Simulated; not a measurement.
# Cs3CdBr5: what a change does to the field gradients

Base: an entry of the Crystallography Open Database (COD), ions relaxed with PBE at fixed cell.

```xyz
18
Lattice="-4.7815 4.7815 7.9310 4.7815 -4.7815 7.9310 4.7815 4.7815 -7.9310" Properties=species:S:1:pos:R:3 pbc="T T T"
Cs    0.0000    0.0000    3.9655
Cs    0.0000    0.0000   11.8964
Cs    1.4928    6.2743    0.0000
Cs    3.2887    1.4928    0.0000
Cs    3.2887   -1.4928    7.9310
Cs    1.4928    3.2887    7.9310
Cd    4.7815    0.0000    3.9655
Cd    0.0000    4.7815    3.9655
Br    0.0000    0.0000    0.0000
Br    0.0000    0.0000    7.9310
Br    1.4670    6.2485    5.5429
Br    3.3145    1.4670    5.5429
Br   -1.4670    3.3145    5.5429
Br    6.2485   -1.4670    5.5429
Br    1.4670    3.3145    2.3881
Br    3.3145   -1.4670    2.3881
Br   -1.4670    6.2485    2.3881
Br    6.2485    1.4670    2.3881
```

Sites (sets of like atoms) are named by element and the number of their first atom in this list.

Level of theory: DFT, PBE, plane waves and PAW, scalar-relativistic, 420 eV cutoff, Γ-centred 4×4×4 k-points, Fermi–Dirac smearing 0.02 eV.

Gradients in 10²¹ V/m²:

| site | atoms | V_zz base | η base | V_zz variant | η variant |
| --- | --- | --- | --- | --- | --- |
| Cs1 | 1, 2 | -2.13 | 0.00 | -1.20 | 0.00 |
| Cs3 | 3, 4, 5, 6 | -6.35 | 0.17 | -6.64 | 0.37 |
| Cd | 7, 8 | -1.65 | 0.00 | -2.47 | 0.00 |
| Br9 | 9, 10 | 0.62 | 0.00 | 0.11 | 0.00 |
| Br11 | 11, 12, 13, 14, 15, … | 23.4 | 0.00 | 24.0 | 0.01 |

Task: Which change was made?
A. z stretched by 4 %, ions at fixed fractional positions
B. volume scaled by 0.99, ions at fixed fractional positions
C. atom 4 (Cs) moved by 0.10 Å along (0.000, 0.100, 0.000) Å
D. volume scaled by 1.02, ions at fixed fractional positions

Result: A. The largest change of V_zz is on Cs1, from -2.13 to -1.20. The whole tensor moves most on Br11, by 1.48 along its most changed direction. In per cent, |V_zz| changes by -44 to +4 on Cs, +49 on Cd, -82 to +2 on Br (all sites that start above 0.5). Where |V_zz| stays above 0.1, η moves most on Cs3, from 0.17 to 0.37.

Without spin–orbit coupling (the program notes it for Cd and Cs) the gradients can shift by some per cent, and by up to a factor of two, as the program warns.

Timing: 5 timed runs behind this (inputs of 18 atoms) took 47 s to 2.3 min of wall time each (median 50 s), on 2 threads of Arm Neoverse V2. Launch command: `dft run input.yaml --threads 2 --pin off --max-ram 5120MiB --backend cpu --events-out ev --progress --plain --runs-dir out`. The hosts were shared, so the times are rough. The program was a development build.
